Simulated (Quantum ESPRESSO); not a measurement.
# InP under changes of volume

One of the cells (25.728 Å³/atom); the others are scaled copies at fixed shape and fractional positions:

```
In P
1.0
     4.16811    0.00000    0.00000
    -2.08406    3.60969    0.00000
     0.00000    0.00000    6.83999
In P
2 2
Cartesian
  0.0000 2.4065 0.0013
  2.0841 1.2032 3.4213
  0.0000 2.4065 2.5637
  2.0841 1.2032 5.9837
```

Measurements of this composition are mostly on another form, of space group No. 216.

```yaml
Program: Quantum ESPRESSO 7.5
Functional: LDA
Potentials_or_basis: PseudoDojo 0.4.1 SR LDA standard
Cutoff: 952 eV
Density_cutoff: 3810 eV
k_mesh: 7 × 7 × 4
Occupations: fermi-dirac, width 0.05 eV
Spin: no spin polarisation
```

```tsv
volume (Å³/atom)	energy over the lowest point (meV/atom)	pressure (GPa)	gap on the mesh (eV)	largest force (eV/Å)
24.184	?	?	?	?
24.699	0.00	-0.1	0.65	0.004
25.213	2.65	-1.5	0.54	0.001
25.728	9.50	-2.7	0.42	0.005
26.242	20.10	-3.8	0.31	0.009
26.757	34.01	-4.8	0.20	0.013
27.272	50.83	-5.6	0.10	0.015
```

**Question.** What does the run at 24.184 Å³/atom give?

**Answer.** Energy over the lowest point 2.09 meV/atom; pressure 1.4 GPa; gap on the mesh 0.77 eV; largest force 0.010 eV/Å.

Worked out: A Birch-Murnaghan fit of order 3 (a polynomial in V^(-2/3)) to the other rows has its minimum at 24.66 Å³/atom, just outside them, with B0 = V·E''(V) = 72 GPa and B' = 4.9 at fixed shape and positions, which overstates the stiffness. It gives 2.14 meV/atom at 24.184 Å³/atom, against the run's 2.09, and -dE/dV = 1.5 GPa, against 1.4. A straight line through the other rows of the gap, of slope -5.59 eV per unit of ln V (its deformation potential), extrapolates to 0.77 eV, against the run's 0.77.

Energies are extrapolated to zero smearing.

Caveats: spin-orbit coupling is left out, which moves the levels of the heavy elements.

Time and hardware: 7 timed runs behind this (LDA single point; inputs of 4 atoms) needed 41 to 46 s of wall time each (median 45 s), on one thread of Intel Xeon 6975P-C (Granite Rapids). Launch command: `OMP_NUM_THREADS=1 pw.x -in pw.in > pw.out`. The hosts were shared with other jobs, which can slow a run.
